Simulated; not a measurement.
**Calculated 45Sc nuclear quadrupole resonance for Sc₂Ge₂O₇**

Cell: a Materials Project structure (computed, not necessarily an observed phase).

Space group Fd-3m:1 (No. 227); a = 9.6238 Å.

| site | Wyckoff | site symmetry | x | y | z |
| --- | --- | --- | --- | --- | --- |
| Sc | 16c | .-3m | 0.6250 | 0.6250 | 0.1250 |
| Ge | 16d | .-3m | 0.3750 | 0.1250 | 0.8750 |
| O9 | 8a | -43m | 0.7500 | 0.7500 | 0.2500 |
| O10 | 48f | 2.mm | 0.7931 | 0.5000 | 0.0000 |

One atom of each set is listed; the run and its k-mesh use a cell of 22 atoms with edges of 6.81, 6.81, 6.81 Å.

All values are calculated (DFT, r2SCAN, plane waves and PAW, scalar-relativistic, 500 eV cutoff, Γ-centred 4×4×4 k-points, Fermi–Dirac smearing 0.02 eV), not measured.

45Sc: I = 7/2, Q = -220.0 mb (year-2017 value). Static lattice, zero field.

Problem. The simulated lines lie at 1.81, 3.62, 5.44 MHz. What are |C_Q|, η and |V_zz| at Sc?

Solution. For I = 7/2 and η = 0 the lines are |C_Q|/14 times 1, 2 and 3; η shifts the lowest up most. Here |C_Q| = 25.4 MHz, η = 0.00 and |V_zz| = 4.77 × 10²¹ V/m². The calculation gives V_zz negative; the lines don't show the sign. The site has 8 O at 2.08–2.35 Å.

An axis of threefold or higher order runs through Sc, so V_zz lies along it and η is zero.

Cost: the run behind this (22 atoms in its input) needed 39 s on one thread of Arm Neoverse V2. Command: `dft run input.yaml --threads 1 --pin off --max-ram 2560MiB --backend cpu --events-out ev --progress --plain --runs-dir out`. The host was shared, and the program was a development build.
